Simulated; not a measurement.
What does this script print? It uses the DFT code, driven from Python.

Script `fermi_tases.py`:
```python
# -*- coding: utf-8 -*-
"""Area of the Fermi surface of TaSeS."""

import dft as az

lattice = az.Lattice.of(
    (3.43333, 0.0, 0.0),
    (-1.71666, 2.97335, 0.0),
    (0.0, 0.0, 6.39995),
)
sites = [
    ("Ta", (0.0, 0.0, 0.0106)),
    ("Se", (2 / 3, 1 / 3, 0.74391)),
    ("S", (1 / 3, 2 / 3, 0.24549)),
]
system = az.Crystal(lattice=lattice)
for symbol, position in sites:
    system = system.atom(symbol, position)

model = system.calculation()
model = model.functional("lda")
model = model.kpoints(8, 8, 4, shift=0.5)
model = model.initial_density(normalization="atom")
model = model.accuracy("medium")
model = model.occupations("fermi_dirac", width=0.3).basis(12 * az.Ha, density_ratio=6)
model = model.eigenstates(nscf_kmesh=(10, 10, 6), level_slopes=True)
surface = model.run(threads=1, backend="cpu").fermi_surface().to_plain()
for way, reading in surface.items():
    if reading:
        rho_lambda = [f"{v:.3e}" for v in reading["resistivity_times_mean_free_path_ohm_m2"]]
        print(f"{way:24s} area {reading['spin_summed_area_per_ang2']:8.3f} 1/A^2  rho*lambda (ohm m^2) {rho_lambda}")
```

```console
$ python fermi_tases.py
DeckWarning: basis.ecutwfc = 326.536634951856 eV is below the records' recommended 420 eV, and the density's cutoff is lower with it unless basis.ecutrho_ratio is high enough to keep the records' density cutoff: compare with a run at a higher cutoff
DeckWarning: crystal.symmetry: narrowed to the stabiliser of the k-point mesh — unitary ops 6 → 2; excluded 4 operations that carry a point of the 8×8×4 mesh (shift [0.5, 0.5, 0.5]) off the mesh (the run samples exactly the mesh kpoints.mp_grid names, as [...]
by_tetrahedra            area   22.662 1/A^2  rho*lambda (ohm m^2) ['1.019e-15', '1.019e-15', '3.834e-15']
by_slopes                area   17.958 1/A^2  rho*lambda (ohm m^2) ['1.215e-15', '1.215e-15', '8.574e-15']
on_every_second_point    area   21.493 1/A^2  rho*lambda (ohm m^2) ['1.061e-15', '1.061e-15', '4.460e-15']
```
(Warnings from the package without file and line, shortened.)

What to keep in mind:
- The settings weren't tested for convergence.
- The cutoff lies under the one recommended for these potentials.
- Spin is left out of this run.
- For a metal this k-point mesh is coarse: on a finer one energies can move by several to tens of meV an atom and pressures by half a GPa or more, differences at one mesh by less.
- Spin-orbit coupling, which matters for elements this heavy, is left out.
- This cell is a computed structure, which may not be the phase found in nature.
- The three readings differ by the mesh error.
- Finished in 26 s on 1 thread of Arm Neoverse V2 (shared host), peak memory 0.42 GiB.

(A comment or docstring line of the script was reworded after the run, the code is as it ran; lines on the test bed's own set-up are left out of the output.)
